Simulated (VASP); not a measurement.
# AlP, relaxation of the cell: which settings are enough?

AlP, F-43m (no. 216), 2 atoms in the cell. SCAN; PAW potentials P, Al (PBE set). VASP 6.6.1. The cell is changed on purpose: volume scaled by 1.03.

Wanted: cell volume within 0.2 %; lattice lengths within 0.1 %; shortest distances from each atom, periodic images included within 0.005 Å.

What the run is for: cell.

Caution: several EDIFFG values stop at the same step here, so the series hardly tests them.

The series start from Plane-wave cutoff (eV): 380; k-point mesh: 6 × 6 × 6; Relaxation passes: 2; Ionic threshold (EDIFFG): -0.005; Electronic threshold (eV): 1e-6; Precision mode (PREC): Accurate; Relaxation algorithm: IBRION=2 POTIM=0.5. Each series keeps the choices made before it, and each single choice may use up half of a tolerance. Times cover all steps of a run.

## Plane-wave cutoff (eV)

| Plane-wave cutoff (eV) | Cell volume (Å³) | Lattice lengths, largest deviation against the largest value | Shortest distances from each atom, periodic images included, largest deviation (Å) |
|---|---|---|---|
| 260 | 40.76 | 0.061 % | 0.0014 |
| 290 | 40.8 | 0.031 % | 0.0007 |
| 330 | 40.83 | 0.0052 % | 0.0001 |
| 380 | 40.81 | 0.021 % | 0.0005 |
| 450 | 40.81 | 0.022 % | 0.0005 |
| 540 | 40.81 | 0.022 % | 0.0005 |
| 680 (reference) | 40.84 | 0 % | 0.0000 |

Chosen: 290, the loosest value from which every tighter one stays within half of the tolerance.

## k-point mesh

| k-point mesh | Cell volume (Å³) | Lattice lengths, largest deviation against the largest value | Shortest distances from each atom, periodic images included, largest deviation (Å) |
|---|---|---|---|
| 3 × 3 × 3 | 41.36 | 0.47 % | 0.0112 |
| 4 × 4 × 4 | 40.95 | 0.13 % | 0.0032 |
| 5 × 5 × 5 | 40.83 | 0.04 % | 0.0009 |
| 6 × 6 × 6 | 40.8 | 0.012 % | 0.0003 |
| 7 × 7 × 7 | 40.79 | 0.0034 % | 0.0001 |
| 9 × 9 × 9 (reference) | 40.78 | 0 % | 0.0000 |

Chosen: 6 × 6 × 6.

## Relaxation passes

| Relaxation passes | Cell volume (Å³) | Lattice lengths, largest deviation against the largest value | Shortest distances from each atom, periodic images included, largest deviation (Å) | Time (s) |
|---|---|---|---|---|
| 1 | 40.8 | 0 % | 0.0000 | 162 |
| 2 | 40.8 | 0 % | 0.0000 | 156 |
| 3 (reference) | 40.8 | 0 % | 0.0000 | 288 |

Chosen: 1.

## Ionic threshold (EDIFFG)

| Ionic threshold (EDIFFG) | Cell volume (Å³) | Lattice lengths, largest deviation against the largest value | Shortest distances from each atom, periodic images included, largest deviation (Å) | Time (s) |
|---|---|---|---|---|
| -0.05 | 40.8 | 0.015 % | 0.0003 | 144 |
| -0.02 | 40.8 | 0.015 % | 0.0003 | 126 |
| -0.01 | 40.8 | 0.015 % | 0.0003 | 150 |
| -0.005 | 40.8 | 0.015 % | 0.0003 | 162 |
| -0.002 (reference) | 40.82 | 0 % | 0.0000 | 167 |

Chosen: -0.05.

The chosen run and the next tighter one took the same steps, so the threshold itself isn't tested here.

## Electronic threshold (eV)

| Electronic threshold (eV) | Cell volume (Å³) | Lattice lengths, largest deviation against the largest value | Shortest distances from each atom, periodic images included, largest deviation (Å) |
|---|---|---|---|
| 0.0001 | 40.74 | 0.051 % | 0.0012 |
| 1e-5 | 40.8 | 0.0023 % | 0.0001 |
| 1e-6 | 40.8 | 0.00026 % | 0.0000 |
| 1e-7 (reference) | 40.8 | 0 % | 0.0000 |

Chosen: 1e-5.

## Precision mode (PREC)

| Precision mode (PREC) | Cell volume (Å³) | Lattice lengths, largest deviation against the largest value | Shortest distances from each atom, periodic images included, largest deviation (Å) | Time (s) |
|---|---|---|---|---|
| Normal | 40.64 | 0.13 % | 0.0032 | 78 |
| Accurate (reference) | 40.8 | 0 % | 0.0000 | 110 |

Chosen: Accurate; the one before it in the list is off by more than half of the tolerance.

## Relaxation algorithm

| Relaxation algorithm | Cell volume (Å³) | Lattice lengths, largest deviation against the largest value | Shortest distances from each atom, periodic images included, largest deviation (Å) | Time (s) |
|---|---|---|---|---|
| IBRION=2 POTIM=0.5 | 40.8 | 0 % | 0.0000 | 110 |
| IBRION=2 POTIM=0.2 | 40.86 | 0.048 % | 0.0011 | 134 |
| IBRION=1 POTIM=0.5 | 40.83 | 0.024 % | 0.0006 | 114 |
| IBRION=1 POTIM=0.2 | 40.81 | 0.012 % | 0.0003 | 106 |

Chosen: IBRION=2 POTIM=0.5; no other choice that stays within half of the tolerance saves 30 % of the time.

## All choices together

| Input | Cell volume (Å³) | Lattice lengths, largest deviation against the largest value | Shortest distances from each atom, periodic images included, largest deviation (Å) | Time (s) |
|---|---|---|---|---|
| the program's defaults (naive) | 40.73 | 0.09 % | 0.0021 | 18 |
| chosen settings | 40.8 | 0.031 % | 0.0007 | 110 |
| reference settings throughout | 40.84 | 0 % | 0.0000 | 1143 |

The tolerance is met.

Values of the reference run: Lattice lengths: 3.865, 3.865, 3.865 Å; Shortest distances from each atom, periodic images included: 2.367, 2.367, 2.367, 2.367, 2.367, 2.367, 2.367, 2.367 Å.

## The input

INCAR.step1:
```
METAGGA  = SCAN           # meta-GGA
ISMEAR   = 0              # smearing method
SIGMA    = 0.03           # smearing width, eV
LWAVE    = F              # write WAVECAR
LCHARG   = F              # write CHGCAR
NSW      = 80             # ionic steps
PREC     = Accurate       # precision mode
LASPH    = T              # aspherical terms in the spheres
LREAL    = F              # projectors in reciprocal space
ALGO     = Normal         # electronic algorithm
EDIFF    = 1E-5           # SCF threshold, eV
NELM     = 120            # most SCF steps
GGA_COMPAT= F            
IBRION   = 2              # ionic algorithm
ISIF     = 3              # what is computed and relaxed
EDIFFG   = -0.05          # ionic threshold
NELMIN   = 4            
ENCUT    = 290            # plane-wave cutoff, eV
EFERMI   = MIDGAP       
LMIXTAU  = T            
POTIM    = 0.5            # step
```

INCAR.step2, as INCAR.step1 but for:
```
- NSW = 80
- IBRION = 2
- ISIF = 3
- EDIFFG = -0.05
- NELMIN = 4
- POTIM = 0.5
+ ISIF = 2
```

KPOINTS:
```
Automatic mesh
0
Gamma
  6 6 6
  0 0 0
```

POSCAR.step1:
```
AlP
1.0
    0.0000000000      2.7524869036      2.7524869036
    2.7524869036      0.0000000000      2.7524869036
    2.7524869036      2.7524869036      0.0000000000
P Al
1 1
Direct
    0.7500000000      0.7500000000      0.7500000000
    0.0000000000      0.0000000000      0.0000000000
```

Commands (each step's output is kept before the next begins):
```
cat potpaw_PBE.64/P/POTCAR potpaw_PBE.64/Al/POTCAR > POTCAR
cp INCAR.step1 INCAR
cp POSCAR.step1 POSCAR
mpirun -np 1 vasp_std > vasp.out
cp CONTCAR POSCAR
cp INCAR.step2 INCAR
mpirun -np 1 vasp_std > vasp.out
```

The chosen input took VASP 6.6.1 110 s on 1 core (AMD EPYC 7R43 (Zen 3)), a shared host.

## An input that fails: cutoff far too low, on coarse grids (PREC = Low)

It runs to its end, but against the unchanged starting input it is off by 1.5 % in the cell volume, 0.52 % in the lattice lengths, 0.0122 Å in the shortest distances from each atom, periodic images included.

Changes against the starting input:
```
(all steps)
- PREC = Accurate
- NELM = 120
- ENCUT = 380
+ PREC = Low
+ NELM = 89
+ ENCUT = 180
```
